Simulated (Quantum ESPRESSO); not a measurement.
CaSb2 under changes of volume

One of the cells (29.317 Å³/atom); the others are scaled copies at fixed shape and fractional positions:

```
CELL_PARAMETERS angstrom
4.69673 0.00000 0.00000
0.00000 4.27080 0.00000
-2.02930 0.00000 8.76930
ATOMIC_POSITIONS crystal
Sb 0.95001 0.75000 0.38303
Sb 0.04999 0.25000 0.61697
Sb 0.19961 0.75000 0.98053
Sb 0.80039 0.25000 0.01947
Ca 0.59071 0.75000 0.71222
Ca 0.40929 0.25000 0.28778
```

The cell is a database's computed one.

```yaml
Program: Quantum ESPRESSO 7.5
Functional: PBEsol
Potentials_or_basis: GBRV 1.5 PBEsol
Cutoff: 612 eV
Density_cutoff: 4898 eV
k_mesh: 6 × 6 × 3
Occupations: fermi-dirac, width 0.05 eV
Spin: no spin polarisation
```

```csv
volume (Å³/atom),energy over the lowest point (meV/atom),pressure (GPa)
27.558,?,?
28.144,0.00,-0.3
28.731,2.13,-1.2
29.317,7.68,-2.1
29.903,16.29,-2.9
30.490,27.63,-3.6
31.076,41.40,-4.2
```

Question: What does the run at 27.558 Å³/atom give?

Answer: Energy over the lowest point 1.66 meV/atom; pressure 0.8 GPa.

Worked out: A Birch-Murnaghan fit of order 3 (a polynomial in V^(-2/3)) to the other rows has its minimum at 28.10 Å³/atom, just outside them, with B0 = V·E''(V) = 51 GPa and B' = 4.5 at fixed shape and positions, which overstates the stiffness. It gives 1.71 meV/atom at 27.558 Å³/atom, against the run's 1.66, and -dE/dV = 1.0 GPa, against 0.8.

Energies are extrapolated to zero smearing.

Timing: 7 timed runs behind this (PBEsol single point; inputs of 6 atoms) took 4.1 to 4.5 min of wall time each (median 4.3 min), on 2 MPI ranks of Arm Neoverse N1. Launch command: `OMP_NUM_THREADS=1 mpirun -n 2 pw.x -nk 2 -in pw.in > pw.out`. The hosts were shared with other jobs.
